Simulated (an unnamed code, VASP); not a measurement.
# One calculation of InP, two programs

```xyz
2
Lattice="0.0183 2.9305 2.9305 2.9305 0.0183 2.9305 2.9488 2.9488 0.0000" Properties=species:S:1:pos:R:3 pbc="T T T"
In    0.0000    0.0000    0.0000
P     4.4232    4.4232    4.3957
```

Change from the starting cell: strain +0.0125 x Voigt [0, 0, 0, 0, 0, 1], atoms carried along.

Alike in both runs: task single point; functional PBE; k mesh 8 × 8 × 8; occupations gaussian, width 0.05 eV; no spin polarisation.

```csv
,VASP,unnamed code
version,VASP 6.6.1,unnamed code
potentials or method,"VASP PAW PBE potentials, release 64 (In_d, P)","scalar-relativistic, plane waves, PAW"
plane-wave cutoff (eV),520,420
valence electrons in the cell,18,18
```

The unnamed code gave:

```
gap on the k mesh at the Fermi level (eV)       : 0.70
least direct gap on the mesh (eV)               : 0.70
pressure (GPa)                                  : 3.4
largest component of the traceless stress (GPa) : 0.91
rms of the force components (eV/Å)              : 0.064
```

Q: Estimate VASP's values.

A: gap on the k mesh at the Fermi level (eV): 0.69; least direct gap on the mesh (eV): 0.69; pressure (GPa): 3.3; largest component of the traceless stress (GPa): 0.90; rms of the force components (eV/Å): 0.063.

Atom by atom the forces differ by 0.001 eV/Å (rms over components). The functional is the same, so the differences come from potentials, cutoffs and numerics.

Caveats: spin-orbit coupling is left out, which moves the levels of the heavy elements.

Cost of the runs:

|  | VASP | unnamed code |
| --- | --- | --- |
| wall time | not given | 7.4 s |
| run on | 1 core | 1 thread |
| processor | Intel Xeon Platinum 8259CL (Skylake/Cascade Lake) | Arm Neoverse V1 |
| launch command | `mpirun -np 1 vasp_std > vasp.out` | `dft run input.yaml --threads 1 --pin off --max-ram 2560MiB --backend cpu --events-out ev --progress --plain --runs-dir out` |

Each run was timed once on a shared host, so it is rough. A time includes anything else that the run computed. The unnamed code was a development build. These times show the scale of the cost.
